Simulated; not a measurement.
NbIr:

```
Ir Nb
1.0
     2.85035    0.00000    0.00000
     0.00000    2.85035    0.00000
     0.00000    0.00000    3.86100
Ir Nb
1 1
Direct
  0.00000 0.00000 0.00000
  0.50000 0.50000 0.50000
```

Program: an electronic-structure code. Alike in all runs: potentials or basis built-in PAW; cell as given; smearing fermi-dirac 0.05 eV. Hardware: 2 threads of Arm Neoverse V2 (shared host).

Task: Order these runs on this cell by their wall time, lowest first.
A. task band structure; level r2SCAN; spin SOC, no magnetisation; k mesh 9 × 9 × 7; cutoff (eV) 500; points for each segment of the path 14
B. task band structure; level r2SCAN; spin off; k mesh 9 × 9 × 7; cutoff (eV) 500; points for each segment of the path 14
C. task band structure; level PBE; spin SOC, no magnetisation; k mesh 9 × 9 × 7; cutoff (eV) 420; points for each segment of the path 14
D. task single point; level PBE; spin off; k mesh 9 × 9 × 7; cutoff (eV) 250
E. task single point; level PBE; spin off; k mesh 13 × 13 × 10; cutoff (eV) 420

Result: D (0.56 s), E (1.9 s), B (4.5 s), C (14 s), A (30 s).

Caveats: the cutoff lies under the one recommended for these potentials (some runs).
